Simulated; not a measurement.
## Band structure of LaMnO3

```xyz
5
Lattice="3.8800 0.0000 0.0000 0.0000 3.8800 0.0000 0.0000 0.0000 3.8800" Properties=species:S:1:pos:R:3 pbc="T T T"
La    0.0000    0.0000    0.0000
Mn    1.9400    1.9400    1.9400
O     1.9400    1.9400    0.0000
O     0.0000    1.9400    1.9400
O     1.9400    0.0000    1.9400
```

Atom numbers follow the list: La1, Mn2, O3, O4, O5.

The cell is COD entry 1542145, as deposited and not checked against the literature; nothing was relaxed. It is an old determination, and later ones may differ.

Semilocal functionals without U often leave such compounds metallic or with too small a gap, and the real magnetic order may differ.

The magnetic state is the one reached from the start moments; no search over orders was made, so it needn't be the ground state.

No spin–orbit coupling, which matters for the heavy atoms here.

These are results of DFT, PBE, all-electron LAPW, scalar-relativistic, not measurements.

Sampling and basis: a Γ-centred 8×8×8 k mesh, Fermi–Dirac smearing of 0.05 eV, basis error target 1 meV/atom, spin-polarised from start moments Mn2 4 μB, ending with a cell moment of 3.66 μB.

Points in fractions of the reciprocal vectors of this cell: Γ (0, 0, 0), X (0, 0.5, 0), M (0.5, 0.5, 0), R (0.5, 0.5, 0.5). The path joins them by straight lines in the order Γ–X–M–Γ–R–X–R–M; legs that retrace an earlier one aren't tabulated. Energies are in eV from the Fermi level.

(1) Is there a gap?

(2) List the levels between -8 and 1.5 eV at the symmetry points.

## Answers

(1) none: bands cross the Fermi level, a metal.

(2) 
Γ spin-up: -6.10 (×3), -4.27 (×3), -3.50 (×3), -3.01 (×3), -1.60 (×2), 0.62 (×2)
Γ spin-down: -5.93 (×3), -4.10 (×3), -2.92 (×3), -0.34 (×3), 0.64 (×2), 1.30 (×2)
X spin-up: -7.47, -6.44 (×2), -5.55 (×2), -5.33, -5.25, -3.68 (×2), -3.44, -1.68 (×2), -1.59, 0.49, 1.32
X spin-down: -6.80, -6.28 (×2), -5.18, -5.07, -4.76 (×2), -3.59 (×2), -0.22, 1.13 (×2), 1.18, 1.24
M spin-up: -7.97, -7.74, -7.14, -6.29 (×2), -5.17, -4.20 (×2), -3.01, -1.78 (×2), -1.73, -0.68, 1.28 (×2)
M spin-down: -7.50, -7.23, -6.25, -5.65 (×2), -5.06, -4.02 (×2), -2.83, 1.30 (×2), 1.34 (×2), 1.47
R spin-up: -7.12 (×2), -6.36 (×3), -2.99 (×3), -1.29 (×3), 1.42 (×3)
R spin-down: -6.23 (×2), -5.65 (×3), -2.81 (×3), 1.30 (×3)

The run behind this (5 atoms in its input) took 80 s of wall time on 2 threads (processor not recorded). The program was a development build.
